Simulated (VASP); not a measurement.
# Cu2O (Cuprite) (Pn-3m) in VASP: notebook

Aim: see how the results for Cu2O (Cuprite) move with the level of theory and the settings. Levels: LDA, PBE. Tasks: single point.

Everything below comes from runs of VASP 6.6.1. Logs are shortened: lines on timing, memory, paths and dates and some standing lists are left out, and cuts for length are marked.

**The experiment to reproduce.**

From “Importance of surface oxygen vacancies for ultrafast hot carrier relaxation and transport in Cu2O”, 2021, arxiv:2103.03167, for a bulk crystal of Cu2O: band gap 2.17 eV (direct).

The runs below are set against these values where they give the same quantity.

## 1. Starting point

The structure is cubic, space group Pn-3m (No. 224). Conventional cell: a = 4.260 Å, b = 4.260 Å, c = 4.260 Å, α = 90.00°, β = 90.00°, γ = 90.00°. Cu (site symmetry -3m) is surrounded by 2 O at 1.84 Å. O (site symmetry -43m) has 4 Cu at 1.84 Å as nearest neighbours.

## 2. Single point, LDA

INCAR

```
SYSTEM = Cu2O
ADDGRID = .False. ; ALGO = Normal
EDIFF = 1E-8 ; ENCUT = 900
GGA = CA ; ISIF = 2
ISMEAR = 0 ; LASPH = .True.
LCHARG = .False. ; LREAL = .False.
LWAVE = .False. ; NELM = 100
PREC = Accurate ; SIGMA = 0.05
```

KPOINTS

```
k-points
0
Gamma
  9 9 9
  0 0 0
```

POSCAR

```
Cu2O
1.0
    4.2600000000      0.0000000000      0.0000000000
    0.0000000000      4.2600000000      0.0000000000
    0.0000000000      0.0000000000      4.2600000000
Cu O
4 2
Direct
    0.7500000000      0.2500000000      0.7500000000
    0.7500000000      0.7500000000      0.2500000000
    0.2500000000      0.7500000000      0.7500000000
    0.2500000000      0.2500000000      0.2500000000
    0.5000000000      0.5000000000      0.5000000000
    0.0000000000      0.0000000000      0.0000000000
```

Potentials or basis: VASP PAW LDA potentials, release 64 (Cu, O).

Started as:

```bash
cat potpaw_LDA.64/Cu/POTCAR potpaw_LDA.64/O/POTCAR > POTCAR
mpirun -np 1 vasp_std > vasp.out
```

OUTCAR:

```text
SYSTEM = Cu2O
   EDIFF = 1E-8
   ENCUT = 900
   GGA = CA
   ISIF = 2
   ISMEAR = 0
   LASPH = .True.
   LREAL = .False.
   NELM = 100
   PREC = Accurate

 ion  position               nearest neighbor table
   1  0.750  0.250  0.750-   5 1.84   6 1.84
   2  0.750  0.750  0.250-   5 1.84   6 1.84
   3  0.250  0.750  0.750-   5 1.84   6 1.84
   4  0.250  0.250  0.250-   5 1.84   6 1.84
   5  0.500  0.500  0.500-   1 1.84   2 1.84   3 1.84   4 1.84
   6  0.000  0.000  0.000-   1 1.84   2 1.84   3 1.84   4 1.84

  LATTYP: Found a simple cubic cell.
 ALAT       =     4.2600000000

  Lattice vectors:

 A1 = (   4.2600000000,   0.0000000000,   0.0000000000)
 A2 = (   0.0000000000,   4.2600000000,   0.0000000000)
 A3 = (   0.0000000000,   0.0000000000,   4.2600000000)

Analysis of symmetry for initial positions (statically):
=====================================================================
 Subroutine PRICEL returns:
 Original cell was already a primitive cell.

 Routine SETGRP: Setting up the symmetry group for a
 simple cubic supercell.

 Subroutine GETGRP returns: Found 48 space group operations
 (whereof 24 operations were pure point group operations)
 out of a pool of 48 trial point group operations.

The static configuration has the point symmetry T_d .
 The point group associated with its full space group is O_h .

Analysis of symmetry for dynamics (positions and initial velocities):
=====================================================================
 Subroutine PRICEL returns:
 Original cell was already a primitive cell.

 Routine SETGRP: Setting up the symmetry group for a
 simple cubic supercell.

 Subroutine GETGRP returns: Found 48 space group operations
 (whereof 24 operations were pure point group operations)
 out of a pool of 48 trial point group operations.

The dynamic configuration has the point symmetry T_d .
 The point group associated with its full space group is O_h .

 Subroutine INISYM returns: Found 48 space group operations
 (whereof 24 operations are pure point group operations),
 and found     1 'primitive' translations

----------------------------------------------------------------------------------------

                                     Primitive cell

  volume of cell :      77.3088

  direct lattice vectors                    reciprocal lattice vectors
     4.260000000  0.000000000  0.000000000     0.234741784  0.000000000  0.000000000
     0.000000000  4.260000000  0.000000000     0.000000000  0.234741784  0.000000000
     0.000000000  0.000000000  4.260000000     0.000000000  0.000000000  0.234741784

  length of vectors
     4.260000000  4.260000000  4.260000000     0.234741784  0.234741784  0.234741784

  position of ions in fractional coordinates (direct lattice)
     0.750000000  0.250000000  0.750000000
     0.750000000  0.750000000  0.250000000
     0.250000000  0.750000000  0.750000000
     0.250000000  0.250000000  0.250000000
     0.500000000  0.500000000  0.500000000
     0.000000000  0.000000000  0.000000000

  ion indices of the primitive-cell ions
   primitive index   ion index
                 1           1
                 2           2
                 3           3
                 4           4
                 5           5
                 6           6

----------------------------------------------------------------------------------------

 KPOINTS: k-points

Automatic generation of k-mesh.
 Grid dimensions read from file:
 generate k-points for:    9    9    9

 Generating k-lattice:

  Cartesian coordinates                     Fractional coordinates (reciprocal lattice)
     0.026082420  0.000000000  0.000000000     0.111111111  0.000000000  0.000000000
     0.000000000  0.026082420  0.000000000     0.000000000  0.111111111  0.000000000
     0.000000000  0.000000000  0.026082420     0.000000000  0.000000000  0.111111111

  Length of vectors
     0.026082420  0.026082420  0.026082420

  Shift w.r.t. Gamma in fractional coordinates (k-lattice)
     0.000000000  0.000000000  0.000000000

 Subroutine IBZKPT returns following result:
 ===========================================

 Found     35 irreducible k-points:

 Following reciprocal coordinates:
            Coordinates               Weight
  0.000000  0.000000  0.000000      1.000000
  0.111111  0.000000  0.000000      6.000000
  0.222222  0.000000  0.000000      6.000000
  0.333333  0.000000  0.000000      6.000000
  0.444444  0.000000  0.000000      6.000000
  0.111111  0.111111  0.000000     12.000000
[... 16 lines left out ...]
  0.333333  0.333333  0.111111     24.000000
  0.444444  0.333333  0.111111     48.000000
 [... further k-points ...]
   k-points           NKPTS =     35   k-points in BZ     NKDIM =     35   number of bands    NBANDS=     33
   number of dos      NEDOS =    301   number of ions     NIONS =      6
   total plane-waves  NPLWV =  74088
   dimension x,y,z NGX =    42 NGY =   42 NGZ =   42
   dimension x,y,z NGXF=    84 NGYF=   84 NGZF=   84
   ions per type =               4   2
   NGX,Y,Z   is equivalent  to a cutoff of  16.39, 16.39, 16.39 a.u.
   NGXF,Y,Z  is equivalent  to a cutoff of  32.78, 32.78, 32.78 a.u.
 SYSTEM =  Cu2O
   PREC   = accura    normal or accurate (medium, high low for compatibility)
   ISTART =      0    job   : 0-new  1-cont  2-samecut
   ICHARG =      2    charge: 1-file 2-atom 10-const
   ISPIN  =      1    spin polarized calculation?
   LNONCOLLINEAR =      F non collinear calculations
   LSORBIT =      F    spin-orbit coupling
   LASPH  =      T    aspherical Exc in radial PAW
   ENCUT  =  900.0 eV  66.15 Ry    8.13 a.u.  10.42 10.42 10.42*2*pi/ulx,y,z
   NELM   =    100;   NELMIN=  2; NELMDL= -5     # of ELM steps
   EDIFF  = 0.1E-07   stopping-criterion for ELM
   LREAL  =      F    real-space projection
   EDIFFG = 0.1E-06   stopping-criterion for IOM
   NSW    =      0    number of steps for IOM
   IBRION =     -1    ionic relax: 0-MD 1-quasi-New 2-CG
   NFREE  =      0    steps in history (QN), initial steepest desc. (CG)
   ISIF   =      2    stress and relaxation
   ISYM   =      2    0-nonsym 1-usesym 2-fastsym
   POTIM  = 0.5000    time-step for ionic-motion
   TEBEG  =    0.0;   TEEND  =   0.0 temperature during run
   PSTRESS=    0.0 pullay stress
   NELECT =      56.0000    total number of electrons
   NUPDOWN=      -1.0000    fix difference up-down
   EMIN   =  10.00;   EMAX   =-10.00  energy-range for DOS
   EFERMI =   0.00;   METHOD = LEGACY
   ISMEAR =     0;   SIGMA  =   0.05  broadening in eV -4-tet -1-fermi 0-gaus
   EFERMI_NEDOS =   21; number of points for ismear=-14 and -15
   IALGO  =     38    algorithm
   IMIX   =      4    mixing-type and parameters
     AMIX     =   0.40;   BMIX     =  1.00
     AMIX_MAG =   1.60;   BMIX_MAG =  1.00
  volume/ion in A,a.u.               =      12.88        86.95
  Fermi-wavevector in a.u.,A,eV,Ry     =   1.470261  2.778391 29.411289  2.161669
  Thomas-Fermi vector in A             =   2.585540
   LORBIT       =      0    0 simple, 1 ext, 2 COOP (PROOUT), +10 PAW based schemes
   GGA     = CA    functional components
   LHFCALC =     F    Hartree Fock is set to
   AEXX    =    0.0000 exact exchange contribution
   IVDW    =     0    specifies the selected vdW correction
   LEPSILON=     F    determine dielectric tensor
   LRPA    =     F    only Hartree local field effects (RPA)
 non-spin polarized calculation
 Gauss-broadening in eV      SIGMA  =   0.05
  energy-cutoff  :      900.00
  volume of cell :       77.31
 maximum number of plane-waves:      4769
 NGX is ok and might be reduce to    42
   NGX = 21   NGY = 21   NGZ = 21

 number of electron      56.0000000 magnetization

 Free energy of the ion-electron system (eV)
  ---------------------------------------------------
  ext. energy  EPLUGINS =         0.00000000
  ---------------------------------------------------
  free energy    TOTEN  =       -32.50901082 eV

  energy without entropy =      -32.50901082  energy(sigma->0) =      -32.50901082

 E-fermi :   4.6821     XC(G=0): -11.4992

 val. band max:        4.4372803213   @ k =   0.0000   0.0000   0.0000
 cond. band min:       4.9833399642   @ k =   0.0000   0.0000   0.0000
 fundamental gap:      0.5460596428
 Fermi energy:         4.6820519032

 k-point     1 :       0.0000    0.0000    0.0000
  band No.  band energies     occupation
      1     -15.3925      2.00000
      2     -14.6087      2.00000
      3      -2.8479      2.00000
      4      -2.8479      2.00000
      5      -2.8479      2.00000
      6      -0.4254      2.00000
[... 25 lines left out ...]
     32      12.3388      0.00000
     33      12.3388      0.00000

 k-point     2 :       0.1111    0.0000    0.0000
  band No.  band energies     occupation
      1     -15.3686      2.00000
      2     -14.6320      2.00000
      3      -2.8159      2.00000
      4      -2.8016      2.00000
      5      -2.8016      2.00000
      6      -0.7594      2.00000
[... 25 lines left out ...]
     32      12.0760      0.00000
     33      12.2757      0.00000

 k-point     3 :       0.2222    0.0000    0.0000
  band No.  band energies     occupation
      1     -15.3000      2.00000
      2     -14.6991      2.00000
      3      -2.7179      2.00000
      4      -2.6682      2.00000
      5      -2.6682      2.00000
      6      -1.1793      2.00000
[... 25 lines left out ...]
     32      11.7573      0.00000
     33      11.7973      0.00000

 k-point     4 :       0.3333    0.0000    0.0000
  band No.  band energies     occupation
      1     -15.1950      2.00000
      2     -14.8024      2.00000
      3      -2.5494      2.00000
      4      -2.4688      2.00000
      5      -2.4688      2.00000
      6      -1.6037      2.00000
[... 25 lines left out ...]
     32      10.4538      0.00000
     33      11.9553      0.00000

 k-point     5 :       0.4444    0.0000    0.0000
  band No.  band energies     occupation
      1     -15.0664      2.00000
      2     -14.9300      2.00000
      3      -2.3059      2.00000
      4      -2.2717      2.00000
      5      -2.2717      2.00000
      6      -1.9875      2.00000
[... 604 lines left out ...]
 k-point    22 :       0.4444    0.2222    0.1111
  band No.  band energies     occupation
      1     -15.0589      2.00000
      2     -14.9122      2.00000
      3      -2.7808      2.00000
      4      -2.5610      2.00000
      5      -2.1924      2.00000
      6      -1.6104      2.00000
[... 25 lines left out ...]
     32       8.7646      0.00000
     33      10.3735      0.00000

 k-point    23 :       0.3333    0.3333    0.1111
  band No.  band energies     occupation
      1     -15.0947      2.00000
      2     -14.8689      2.00000
      3      -2.8986      2.00000
      4      -2.6339      2.00000
      5      -2.1754      2.00000
      6      -1.6254      2.00000
[... 25 lines left out ...]
     32       8.8029      0.00000
     33      10.0938      0.00000

 k-point    24 :       0.4444    0.3333    0.1111
  band No.  band energies     occupation
      1     -15.0576      2.00000
      2     -14.8973      2.00000
      3      -2.8889      2.00000
      4      -2.7749      2.00000
      5      -2.1161      2.00000
      6      -1.5649      2.00000
[... 25 lines left out ...]
     32       8.4421      0.00000
     33      10.3347      0.00000

 [... further k-points ...]

------------------------ aborting loop because EDIFF is reached ----------------------------------------

  FORCE on cell =-STRESS in cart. coord.  units (eV):
  Direction    XX          YY          ZZ          XY          YZ          ZX
  --------------------------------------------------------------------------------------
  -------------------------------------------------------------------------------------
  Total       -3.5355180     -3.5355180     -3.5355180     -0.0000000      0.0000000     -0.0000000
  in kB      -73.2714598    -73.2714598    -73.2714598     -0.0000000      0.0000000     -0.0000000
  external PRESSURE =     -73.2714598 kB  Pullay stress =       0.0000000 kB

 VOLUME and BASIS-vectors are now :
 -----------------------------------------------------------------------------
  energy-cutoff  :      900.00
  volume of cell :       77.31
      direct lattice vectors                 reciprocal lattice vectors
     4.260000000  0.000000000  0.000000000     0.234741784  0.000000000  0.000000000
     0.000000000  4.260000000  0.000000000     0.000000000  0.234741784  0.000000000
     0.000000000  0.000000000  4.260000000     0.000000000  0.000000000  0.234741784

 POSITION                                       TOTAL-FORCE (eV/Angst)
 -----------------------------------------------------------------------------------
      3.19500      1.06500      3.19500         0.000000      0.000000      0.000000
      3.19500      3.19500      1.06500        -0.000000      0.000000      0.000000
      1.06500      3.19500      3.19500        -0.000000     -0.000000      0.000000
      1.06500      1.06500      1.06500         0.000000     -0.000000     -0.000000
      2.13000      2.13000      2.13000        -0.000000      0.000000     -0.000000
      0.00000      0.00000      0.00000        -0.000000      0.000000     -0.000000
 -----------------------------------------------------------------------------------
    total drift:                                0.000000      0.000000     -0.000000

  FREE ENERGIE OF THE ION-ELECTRON SYSTEM (eV)
  ---------------------------------------------------
  free  energy   TOTEN  =       -32.5090108173 eV

  energy  without entropy=      -32.5090108173  energy(sigma->0) =      -32.50901082
```

Wall time 3.5 min (1 thread of Intel Xeon Platinum 8488C (Sapphire Rapids), shared host); peak memory 0.31 GiB.

Results:

* Free energy: -32.5090 eV
* Pressure: -7.3 GPa
* Band gap on the k mesh: 0.55 eV, direct

Levels at points of the mesh, in eV from the valence-band top:
| k point | band 26 | band 27 | band 28 | band 29 | band 30 | band 31 |
| --- | --- | --- | --- | --- | --- | --- |
| (0.00, 0.00, 0.00) | 0.00 | 0.00 | 0.00 | 0.55 | 1.24 | 1.24 |

Caveat: an odd mesh through Γ misses points on the zone boundary, where band edges often lie.

[end of part 1 of 2]
